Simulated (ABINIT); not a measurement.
BaSi2:

```
CELL_PARAMETERS angstrom
4.06203 0.00000 0.00000
-2.03101 3.51782 0.00000
0.00000 0.00000 5.40911
ATOMIC_POSITIONS crystal
Ba 0.00000 0.00000 0.00000
Si 0.33333 0.66667 0.43576
Si 0.66667 0.33333 0.56424
```

The cell is a database's computed one.

Base run:

```yaml
Program: ABINIT 10.8.3 (patched build)
Functional: BP86
Potentials_or_basis: JTH PAW PBE v2.0
Cutoff: 408 eV
k_mesh: 8 × 8 × 5
Occupations: fermi-dirac, width 0.05 eV
Spin: no spin polarisation
```

Its results: band gap on the k mesh none (metal or under the smearing width); pressure 0.6 GPa; largest force 0.121 eV/Å.

**Question.** The run is repeated on the same cell with these changes: functional from BP86 to RPBE. What comes out?

**Answer.** Band gap on the k mesh none (metal or under the smearing width); pressure 1.5 GPa; largest force 0.043 eV/Å.

Caveats: this set's barium file shifts pressures by 1.5 GPa and gaps by 0.1 eV against other sets; the PAW data sets were made with another functional, which shifts forces and pressure a little; spin-orbit coupling is left out, which moves the levels of the heavy elements.

Wall-clock times with 3 atoms in the input: RPBE band structure, 48 s; BP86 band structure, 51 s. They ran on one thread of Intel Xeon 6975P-C (Granite Rapids). Launch command: `abinit run.abi > log 2>&1`. Each time covers all that its run computed. The hosts were shared with other jobs.
